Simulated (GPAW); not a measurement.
# FePt (Tetraferroplatinum) (P4/mmm) in GPAW: relaxation of cell and atoms with LDA

Aim: the relaxation of cell and atoms of FePt (Tetraferroplatinum) with LDA.

Program: GPAW 26.7.0. These are calculated values, not measurements. Logs are shortened: lines on timing, memory, paths and dates and some standing lists are left out, and cuts for length are marked. The log counts tension as positive stress, the text compression.

## (1) The structure

It takes space group P4/mmm (No. 123, tetragonal). Conventional cell: a = 2.724 Å, b = 2.724 Å, c = 3.720 Å, α = 90.00°, β = 90.00°, γ = 90.00°. Around Pt (site symmetry 4/mmm) lie 8 Fe at 2.68 Å and 4 Pt at 2.72 Å. Fe (site symmetry 4/mmm) has 8 Pt at 2.68 Å and 4 Fe at 2.72 Å as nearest neighbours.

## (2) Relaxation of cell and atoms, LDA, collinear spin, ferromagnetic start, target pressure 10 GPa, at which the enthalpy is minimised

The input, run.py:

```python
from ase.filters import FrechetCellFilter
from ase.io import read, write
from ase.optimize import BFGS
from ase.units import GPa
from gpaw import GPAW, PW

atoms = read('POSCAR')
atoms.set_initial_magnetic_moments([0.0, 3.0])

calc = GPAW(mode=PW(600),
            xc='LDA',
            kpts={'size': (7, 7, 5), 'gamma': True},
            occupations={'name': 'fermi-dirac', 'width': 0.05},
            nbands=24,
            convergence={'density': 1e-06, 'energy': 1e-06, 'eigenstates': 1e-10},
            maxiter=150,
            txt='gpaw.txt')
atoms.calc = calc
opt = BFGS(FrechetCellFilter(atoms, scalar_pressure=10 * GPa), trajectory='relax.traj', logfile='-')
done = opt.run(fmax=0.05, steps=100)
calc.write('gs.gpw')
write('result.traj', atoms)
print('Converged:', done)
print('Cell:', atoms.cell.cellpar().round(4))
print('Volume:', round(atoms.get_volume(), 4))
print(atoms.get_scaled_positions().round(5))
```

The input, POSCAR:

```
FePt
1.0
    2.7235000000      0.0000000000      0.0000000000
    0.0000000000      2.7235000000      0.0000000000
    0.0000000000      0.0000000000      3.7200000000
Pt Fe
1 1
Direct
    0.5000000000      0.5000000000      0.5000000000
    0.0000000000      0.0000000000      0.0000000000
```

Potentials or basis: the program's PAW data sets (release 1.2.1) made for this functional, pw.

Started as:

```sh
OMP_NUM_THREADS=1 python run.py
```

gpaw.txt:

```text
__  _  _
 | _ |_)|_||  |
 |__||  | ||/\| - 26.7.0

Input parameters:
  mode=PW(ecut=600.0),
  convergence={'density': 1e-06, 'energy': 1e-06, 'eigenstates': 1e-10},
  kpts=MonkhorstPack(size=(7, 7, 5), gamma=True),
  maxiter=150,
  nbands=24,
  occupations=Occupations(name='fermi-dirac', width=0.05),
  xc=XC(name='LDA')

Diagonalizing LCAO Hamiltonian
Converting LCAO to pw mode
   .------.
  /|      |
 * |      |
 | |      |
 | | Pt   |
 | .------.
 |/      /
 Fe-----*

Atoms  # Å, Bohr magnetons
|   | symbol |        x |        y |        z |    initial magnetic moments |
|---|--------|----------|----------|----------|-----------------------------|
| 0 |     Pt | 1.361750 | 1.361750 | 1.860000 | ( 0.0000,  0.0000,  0.0000) |
| 1 |     Fe | 0.000000 | 0.000000 | 0.000000 | ( 0.0000,  0.0000,  3.0000) |

Unit cell  # Å
| periodic |        x |        y |        z |  lengths |    angles |
|----------|----------|----------|----------|----------|-----------|
|      yes | 2.723500 | 0.000000 | 0.000000 | 2.723500 | 90.000000 |
|      yes | 0.000000 | 2.723500 | 0.000000 | 2.723500 | 90.000000 |
|      yes | 0.000000 | 0.000000 | 3.720000 | 3.720000 | 90.000000 |

Number of symmetries: 16
Symmetry operations  # r_c * U_cc + t_c -> r_c
|    | kind |            matrix            |
|----|------|------------------------------|
|  0 |  E   |  1, 0, 0,  0, 1, 0,  0, 0, 1 |
|  1 |  σ   |  1, 0, 0,  0, 1, 0,  0, 0,-1 |
|  2 |  σ   |  1, 0, 0,  0,-1, 0,  0, 0, 1 |
|  3 |  C2  |  1, 0, 0,  0,-1, 0,  0, 0,-1 |
|  4 |  σ   |  0, 1, 0,  1, 0, 0,  0, 0, 1 |
|  5 |  C2  |  0, 1, 0,  1, 0, 0,  0, 0,-1 |
|  6 |  C4  |  0, 1, 0, -1, 0, 0,  0, 0, 1 |
|  7 |  S4  |  0, 1, 0, -1, 0, 0,  0, 0,-1 |
|  8 |  C4  |  0,-1, 0,  1, 0, 0,  0, 0, 1 |
[... 214 lines left out ...]
Stress tensor  # eV/Ang^3
|        x |        y |        z |
|----------|----------|----------|
| 0.086657 | 0.000000 | 0.000000 |
| 0.000000 | 0.086657 | 0.000000 |
| 0.000000 | 0.000000 | 0.068742 |

Forces  # eV/Ang
|        x |       y |       z |
|----------|---------|---------|
| -0.00000 | 0.00000 | 0.00000 |  # Pt   0
| -0.00000 | 0.00000 | 0.00000 |  # Fe   1

Interpolating wave functions to new cell
   .------.
  /|      |
 * |      |
 | |  Pt  |
 | |      |
 | .------.
 |/      /
 Fe-----*

Atoms  # Å, Bohr magnetons
|   | symbol |         x |        y |        z |    initial magnetic moments |
|---|--------|-----------|----------|----------|-----------------------------|
| 0 |     Pt |  1.341892 | 1.341892 | 1.836114 | ( 0.0000,  0.0000,  0.3435) |
| 1 |     Fe | -0.000000 | 0.000000 | 0.000000 | ( 0.0000,  0.0000,  2.7812) |

Unit cell  # Å
| periodic |        x |        y |        z |  lengths |    angles |
|----------|----------|----------|----------|----------|-----------|
|      yes | 2.683783 | 0.000000 | 0.000000 | 2.683783 | 90.000000 |
|      yes | 0.000000 | 2.683783 | 0.000000 | 2.683783 | 90.000000 |
|      yes | 0.000000 | 0.000000 | 3.672228 | 3.672228 | 90.000000 |

Number of symmetries: 16
Symmetry operations  # r_c * U_cc + t_c -> r_c
|    | kind |            matrix            |
|----|------|------------------------------|
|  0 |  E   |  1, 0, 0,  0, 1, 0,  0, 0, 1 |
|  1 |  σ   |  1, 0, 0,  0, 1, 0,  0, 0,-1 |
|  2 |  σ   |  1, 0, 0,  0,-1, 0,  0, 0, 1 |
|  3 |  C2  |  1, 0, 0,  0,-1, 0,  0, 0,-1 |
|  4 |  σ   |  0, 1, 0,  1, 0, 0,  0, 0, 1 |
|  5 |  C2  |  0, 1, 0,  1, 0, 0,  0, 0,-1 |
|  6 |  C4  |  0, 1, 0, -1, 0, 0,  0, 0, 1 |
|  7 |  S4  |  0, 1, 0, -1, 0, 0,  0, 0,-1 |
|  8 |  C4  |  0,-1, 0,  1, 0, 0,  0, 0, 1 |
[... 210 lines left out ...]
Stress tensor  # eV/Ang^3
|        x |        y |        z |
|----------|----------|----------|
| 0.037187 | 0.000000 | 0.000000 |
| 0.000000 | 0.037187 | 0.000000 |
| 0.000000 | 0.000000 | 0.009964 |

Forces  # eV/Ang
|        x |       y |       z |
|----------|---------|---------|
|  0.00000 | 0.00000 | 0.00000 |  # Pt   0
| -0.00000 | 0.00000 | 0.00000 |  # Fe   1

Interpolating wave functions to new cell

           Pt

       Fe

Atoms  # Å, Bohr magnetons
|   | symbol |        x |        y |         z |    initial magnetic moments |
|---|--------|----------|----------|-----------|-----------------------------|
| 0 |     Pt | 1.309642 | 1.309642 |  1.803874 | ( 0.0000,  0.0000,  0.3244) |
| 1 |     Fe | 0.000000 | 0.000000 | -0.000000 | ( 0.0000,  0.0000,  2.6822) |

Unit cell  # Å
| periodic |         x |         y |        z |  lengths |    angles |
|----------|-----------|-----------|----------|----------|-----------|
|      yes |  2.619284 | -0.000000 | 0.000000 | 2.619284 | 90.000000 |
|      yes | -0.000000 |  2.619284 | 0.000000 | 2.619284 | 90.000000 |
|      yes |  0.000000 | -0.000000 | 3.607749 | 3.607749 | 90.000000 |

Number of symmetries: 16
Symmetry operations  # r_c * U_cc + t_c -> r_c
|    | kind |            matrix            |
|----|------|------------------------------|
|  0 |  E   |  1, 0, 0,  0, 1, 0,  0, 0, 1 |
|  1 |  σ   |  1, 0, 0,  0, 1, 0,  0, 0,-1 |
|  2 |  σ   |  1, 0, 0,  0,-1, 0,  0, 0, 1 |
|  3 |  C2  |  1, 0, 0,  0,-1, 0,  0, 0,-1 |
|  4 |  σ   |  0, 1, 0,  1, 0, 0,  0, 0, 1 |
|  5 |  C2  |  0, 1, 0,  1, 0, 0,  0, 0,-1 |
|  6 |  C4  |  0, 1, 0, -1, 0, 0,  0, 0, 1 |
|  7 |  S4  |  0, 1, 0, -1, 0, 0,  0, 0,-1 |
|  8 |  C4  |  0,-1, 0,  1, 0, 0,  0, 0, 1 |
[... 207 lines left out ...]
No gap
No difference between direct/indirect transitions

Stress tensor  # eV/Ang^3
|         x |         y |         z |
|-----------|-----------|-----------|
| -0.076173 |  0.000000 |  0.000000 |
|  0.000000 | -0.076173 |  0.000000 |
|  0.000000 |  0.000000 | -0.099293 |

Forces  # eV/Ang
|        x |        y |       z |
|----------|----------|---------|
| -0.00000 | -0.00000 | 0.00000 |  # Pt   0
|  0.00000 |  0.00000 | 0.00000 |  # Fe   1

Interpolating wave functions to new cell

           Pt

       Fe

Atoms  # Å, Bohr magnetons
|   | symbol |        x |        y |         z |    initial magnetic moments |
|---|--------|----------|----------|-----------|-----------------------------|
| 0 |     Pt | 1.314098 | 1.314098 |  1.811885 | ( 0.0000,  0.0000,  0.3110) |
| 1 |     Fe | 0.000000 | 0.000000 | -0.000000 | ( 0.0000,  0.0000,  2.5366) |

Unit cell  # Å
| periodic |        x |         y |         z |  lengths |    angles |
|----------|----------|-----------|-----------|----------|-----------|
|      yes | 2.628196 | -0.000000 |  0.000000 | 2.628196 | 90.000000 |
|      yes | 0.000000 |  2.628196 | -0.000000 | 2.628196 | 90.000000 |
|      yes | 0.000000 | -0.000000 |  3.623769 | 3.623769 | 90.000000 |

Number of symmetries: 16
Symmetry operations  # r_c * U_cc + t_c -> r_c
|    | kind |            matrix            |
|----|------|------------------------------|
|  0 |  E   |  1, 0, 0,  0, 1, 0,  0, 0, 1 |
|  1 |  σ   |  1, 0, 0,  0, 1, 0,  0, 0,-1 |
|  2 |  σ   |  1, 0, 0,  0,-1, 0,  0, 0, 1 |
|  3 |  C2  |  1, 0, 0,  0,-1, 0,  0, 0,-1 |
|  4 |  σ   |  0, 1, 0,  1, 0, 0,  0, 0, 1 |
|  5 |  C2  |  0, 1, 0,  1, 0, 0,  0, 0,-1 |
|  6 |  C4  |  0, 1, 0, -1, 0, 0,  0, 0, 1 |
|  7 |  S4  |  0, 1, 0, -1, 0, 0,  0, 0,-1 |
|  8 |  C4  |  0,-1, 0,  1, 0, 0,  0, 0, 1 |
[... 206 lines left out ...]
No gap
No difference between direct/indirect transitions

Stress tensor  # eV/Ang^3
|         x |         y |         z |
|-----------|-----------|-----------|
| -0.054719 |  0.000000 |  0.000000 |
|  0.000000 | -0.054719 |  0.000000 |
|  0.000000 |  0.000000 | -0.076866 |

Forces  # eV/Ang
|        x |        y |       z |
|----------|----------|---------|
|  0.00000 |  0.00000 | 0.00000 |  # Pt   0
| -0.00000 | -0.00000 | 0.00000 |  # Fe   1

Interpolating wave functions to new cell

           Pt

       Fe

Atoms  # Å, Bohr magnetons
|   | symbol |        x |        y |         z |    initial magnetic moments |
|---|--------|----------|----------|-----------|-----------------------------|
| 0 |     Pt | 1.313297 | 1.313297 |  1.814990 | ( 0.0000,  0.0000,  0.3096) |
| 1 |     Fe | 0.000000 | 0.000000 | -0.000000 | ( 0.0000,  0.0000,  2.5598) |

Unit cell  # Å
| periodic |        x |         y |         z |  lengths |    angles |
|----------|----------|-----------|-----------|----------|-----------|
|      yes | 2.626595 |  0.000000 | -0.000000 | 2.626595 | 90.000000 |
|      yes | 0.000000 |  2.626595 | -0.000000 | 2.626595 | 90.000000 |
|      yes | 0.000000 | -0.000000 |  3.629981 | 3.629981 | 90.000000 |

Number of symmetries: 16
Symmetry operations  # r_c * U_cc + t_c -> r_c
|    | kind |            matrix            |
|----|------|------------------------------|
|  0 |  E   |  1, 0, 0,  0, 1, 0,  0, 0, 1 |
|  1 |  σ   |  1, 0, 0,  0, 1, 0,  0, 0,-1 |
|  2 |  σ   |  1, 0, 0,  0,-1, 0,  0, 0, 1 |
|  3 |  C2  |  1, 0, 0,  0,-1, 0,  0, 0,-1 |
|  4 |  σ   |  0, 1, 0,  1, 0, 0,  0, 0, 1 |
|  5 |  C2  |  0, 1, 0,  1, 0, 0,  0, 0,-1 |
|  6 |  C4  |  0, 1, 0, -1, 0, 0,  0, 0, 1 |
|  7 |  S4  |  0, 1, 0, -1, 0, 0,  0, 0,-1 |
|  8 |  C4  |  0,-1, 0,  1, 0, 0,  0, 0, 1 |
[... 205 lines left out ...]
No gap
No difference between direct/indirect transitions

Stress tensor  # eV/Ang^3
|         x |         y |         z |
|-----------|-----------|-----------|
| -0.054848 |  0.000000 |  0.000000 |
|  0.000000 | -0.054848 |  0.000000 |
|  0.000000 |  0.000000 | -0.074048 |

Forces  # eV/Ang
|        x |       y |       z |
|----------|---------|---------|
|  0.00000 | 0.00000 | 0.00000 |  # Pt   0
| -0.00000 | 0.00000 | 0.00000 |  # Fe   1

Interpolating wave functions to new cell

           Pt

       Fe

Atoms  # Å, Bohr magnetons
|   | symbol |        x |        y |         z |    initial magnetic moments |
|---|--------|----------|----------|-----------|-----------------------------|
| 0 |     Pt | 1.306812 | 1.306812 |  1.833094 | ( 0.0000,  0.0000,  0.3081) |
| 1 |     Fe | 0.000000 | 0.000000 | -0.000000 | ( 0.0000,  0.0000,  2.5608) |

Unit cell  # Å
| periodic |        x |         y |         z |  lengths |    angles |
|----------|----------|-----------|-----------|----------|-----------|
|      yes | 2.613624 | -0.000000 | -0.000000 | 2.613624 | 90.000000 |
|      yes | 0.000000 |  2.613624 | -0.000000 | 2.613624 | 90.000000 |
|      yes | 0.000000 | -0.000000 |  3.666189 | 3.666189 | 90.000000 |

Number of symmetries: 16
Symmetry operations  # r_c * U_cc + t_c -> r_c
|    | kind |            matrix            |
|----|------|------------------------------|
|  0 |  E   |  1, 0, 0,  0, 1, 0,  0, 0, 1 |
|  1 |  σ   |  1, 0, 0,  0, 1, 0,  0, 0,-1 |
|  2 |  σ   |  1, 0, 0,  0,-1, 0,  0, 0, 1 |
|  3 |  C2  |  1, 0, 0,  0,-1, 0,  0, 0,-1 |
|  4 |  σ   |  0, 1, 0,  1, 0, 0,  0, 0, 1 |
|  5 |  C2  |  0, 1, 0,  1, 0, 0,  0, 0,-1 |
|  6 |  C4  |  0, 1, 0, -1, 0, 0,  0, 0, 1 |
|  7 |  S4  |  0, 1, 0, -1, 0, 0,  0, 0,-1 |
|  8 |  C4  |  0,-1, 0,  1, 0, 0,  0, 0, 1 |
[... 206 lines left out ...]
No gap
No difference between direct/indirect transitions

Stress tensor  # eV/Ang^3
|         x |         y |         z |
|-----------|-----------|-----------|
| -0.061242 |  0.000000 |  0.000000 |
|  0.000000 | -0.061242 | -0.000000 |
|  0.000000 | -0.000000 | -0.062792 |

Forces  # eV/Ang
|        x |       y |       z |
|----------|---------|---------|
|  0.00000 | 0.00000 | 0.00000 |  # Pt   0
| -0.00000 | 0.00000 | 0.00000 |  # Fe   1

# Writing to gs.gpw (mode='')
```

Wall time 2.1 min (1 thread of Arm Neoverse V2, shared host); peak memory 0.24 GiB.

What came out:

| Property | Result |
| --- | --- |
| Free energy | -18.2942 eV |
| Relaxed volume | 12.52 Å³/atom |
| Relaxed cell | a = 2.614 Å, b = 2.614 Å, c = 3.666 Å, α = 90.00°, β = 90.00°, γ = 90.00° |
| Space group after relaxing (to 0.05 Å) | P4/mmm (No. 123) |
| Energy change on relaxing (the enthalpy is what falls) | -25.7 meV/atom |
| Ionic steps | 6 |
| Pressure after relaxing | 9.9 GPa |
| Band gap on the k mesh | none (metal or under the smearing width) |
| Net moment | 2.90 μB per cell |
| Site moments | Pt +0.30; Fe +2.56 μB |

Stress tensor (GPa, compression positive):
```
 9.81  0.00  0.00
 0.00  9.81  0.00
 0.00  0.00 10.06
```

The path:
| step | energy change (eV) | largest force (eV/Å) | pressure (GPa) | volume (Å³) |
| --- | --- | --- | --- | --- |
| 1 | 0.0000 | 0.0000 | -12.93 | 27.59 |
| 2 | -0.0647 | 0.0000 | -4.50 | 26.45 |
| 3 | -0.0257 | 0.0000 | 13.44 | 24.75 |
| 4 | -0.0471 | 0.0000 | 9.95 | 25.03 |
| 5 | -0.0487 | 0.0000 | 9.81 | 25.04 |
| 6 | -0.0513 | 0.0000 | 9.89 | 25.04 |

Final structure:
```
Pt Fe
1.0
     2.61362    0.00000    0.00000
     0.00000    2.61362    0.00000
     0.00000    0.00000    3.66619
Pt Fe
1 1
Direct
  0.50000 0.50000 0.50000
  0.00000 0.00000 0.00000
```

Caveat: each step starts from the last one's moments, so a moment once lost doesn't come back; the real-space grid changes only in steps as the cell moves.
